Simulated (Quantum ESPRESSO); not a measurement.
Crystal: AlRh.

```xyz
2
Lattice="2.9773 0.0000 0.0000 0.0000 2.9773 0.0000 0.0000 0.0000 2.9773" Properties=species:S:1:pos:R:3 pbc="T T T"
Rh    1.4887    1.4887    1.4887
Al    0.0000    0.0000    0.0000
```

The cell comes from a database or a generator and needn't be the stable form of this composition.

```yaml
Program: Quantum ESPRESSO 7.5
Task: single point
Functional: PBEsol
Potentials_or_basis: GBRV 1.5 PBEsol
Cutoff: 612 eV
Density_cutoff: 4898 eV
k_mesh: 9 × 9 × 9
Occupations: fermi-dirac, width 0.05 eV
Spin: no spin polarisation
```

On this cell: pressure -1.1 GPa; largest force zero by symmetry; band gap on the k mesh none (metal or under the smearing width).

The same run follows on a disturbed copy (atoms moved at random, drawn with an rms of 0.05 Å):

```xyz
2
Lattice="2.9773 0.0000 0.0000 0.0000 2.9773 0.0000 0.0000 0.0000 2.9773" Properties=species:S:1:pos:R:3 pbc="T T T"
Rh    1.5615    1.5565    1.5215
Al   -0.0215    0.0190    0.0046
```

Question: What changes?

Answer: The energy (extrapolated to zero smearing) moves by +19.6 meV/atom; pressure -0.2 GPa; largest force 0.723 eV/Å; band gap on the k mesh none (metal or under the smearing width).

Forces in eV/Å, atoms in the order of the input:
```
Rh  -0.616 -0.326 -0.189
Al   0.616  0.326  0.189
```

Stress tensor (GPa, compression positive):
```
-0.40  0.74  0.43
 0.74 -0.11  0.23
 0.43  0.23 -0.03
```

Timing: of two timed runs behind this (PBEsol single point; inputs of 2 atoms), the shorter took 7.9 s of wall time and the longer 32 s, on 2 MPI ranks of Arm Neoverse V1. Launch command of the longer: `OMP_NUM_THREADS=1 mpirun -n 2 pw.x -nk 2 -in pw.in > pw.out`. The hosts were shared with other jobs, which can slow a run.
